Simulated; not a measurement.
H2O2 on the (100) surface of LiF, space group Fm-3m (No. 225) (top face towards +c; held atoms: 1, 2, 3, 4, 5, 6, 7, 8, 9, 10, 11, 12, 13, 14, 15, 16), one molecule per 32.0 Å². Starting structure (heteroatom down, lowest atom O over a bridge Li-F site; the molecule's atoms stand last):

```yaml
crystal:
  lattice:
    - [5.65743, 0.00000, 0.00000]
    - [0.00000, 5.65743, 0.00000]
    - [0.00000, 0.00000, 25.68211]
  atoms:
    - { symbol: Li, position: [0.25000, 0.25000, 0.31150] }
    - { symbol: Li, position: [0.25000, 0.75000, 0.31150] }
    - { symbol: Li, position: [0.75000, 0.25000, 0.31150] }
    - { symbol: Li, position: [0.75000, 0.75000, 0.31150] }
    - { symbol: F, position: [0.50000, 0.50000, 0.31150] }
    - { symbol: F, position: [0.50000, 0.00000, 0.31150] }
    - { symbol: F, position: [0.00000, 0.50000, 0.31150] }
    - { symbol: F, position: [0.00000, 0.00000, 0.31150] }
    - { symbol: Li, position: [0.50000, 0.50000, 0.38938] }
    - { symbol: Li, position: [0.50000, 0.00000, 0.38938] }
    - { symbol: Li, position: [0.00000, 0.50000, 0.38938] }
    - { symbol: Li, position: [0.00000, 0.00000, 0.38938] }
    - { symbol: F, position: [0.75000, 0.75000, 0.38938] }
    - { symbol: F, position: [0.75000, 0.25000, 0.38938] }
    - { symbol: F, position: [0.25000, 0.75000, 0.38938] }
    - { symbol: F, position: [0.25000, 0.25000, 0.38938] }
    - { symbol: Li, position: [0.75000, 0.75000, 0.46776] }
    - { symbol: Li, position: [0.75000, 0.25000, 0.46776] }
    - { symbol: Li, position: [0.25000, 0.75000, 0.46776] }
    - { symbol: Li, position: [0.25000, 0.25000, 0.46776] }
    - { symbol: F, position: [0.00000, 0.00000, 0.46728] }
    - { symbol: F, position: [0.00000, 0.50000, 0.46728] }
    - { symbol: F, position: [0.50000, 0.00000, 0.46728] }
    - { symbol: F, position: [0.50000, 0.50000, 0.46728] }
    - { symbol: Li, position: [0.00000, 0.00000, 0.54416] }
    - { symbol: Li, position: [0.00000, 0.50000, 0.54416] }
    - { symbol: Li, position: [0.50000, 0.00000, 0.54416] }
    - { symbol: Li, position: [0.50000, 0.50000, 0.54416] }
    - { symbol: F, position: [0.25000, 0.25000, 0.54704] }
    - { symbol: F, position: [0.25000, 0.75000, 0.54704] }
    - { symbol: F, position: [0.75000, 0.25000, 0.54704] }
    - { symbol: F, position: [0.75000, 0.75000, 0.54704] }
    - { symbol: O, position: [0.58074, 0.96238, 0.69129] }
    - { symbol: O, position: [0.62500, 0.87500, 0.64477] }
    - { symbol: H, position: [0.50002, 0.83283, 0.71024] }
    - { symbol: H, position: [0.79423, 0.82977, 0.64584] }
```

Method: DFT PBE+D3(BJ), scalar-relativistic, plane waves, PAW. Settings: cutoff 420 eV, Γ-centred mesh 3×3×1 on the computed 36-atom cell, Gaussian smearing of 0.05 eV; no spin polarisation. The cell repeats along c with a dipole correction in the vacuum.

E_ads is per molecule, from the clean relaxed slab and the free relaxed molecule; negative means bound; no zero-point or thermal terms, forces under 0.04 eV/Å, and the free molecule is spin-polarised where open-shell. Heights count from the highest slab atom.

Q: How strongly does it adsorb?

A: -0.53 eV.

Q: Does the molecule survive, and how close does it come to the surface?

A: It stays whole. Its lowest atom lies 1.65 Å over the highest slab atom; shortest contacts H–F 1.69 Å, O–Li 2.16 Å.

Q: How does the dipole along +c change?

A: The dipole changes by -0.115 e·Å a cell.

Each end is the local minimum that its start leads to.

Wall-clock times, where recorded: PBE+D3(BJ) cell relaxation (2 atoms), 3.1 s on 2 threads; PBE+D3(BJ) single point (3 runs, 4 to 36 atoms), 1.8 to 22 s each on 4 threads; PBE+D3(BJ) relaxation (5 runs, 4 to 36 atoms), 12 s to 13 min each on 4 threads. They ran on various AMD EPYC, Arm Neoverse and Intel Xeon processors. Launch command of the longest: `dft run input.yaml --threads 4 --pin off --max-ram 10240MiB --backend cpu --events-out ev --progress --plain --runs-dir out`. The times give a sense of scale, and aren't a controlled comparison. The hosts were shared, so the times are rough. The program was a development build.
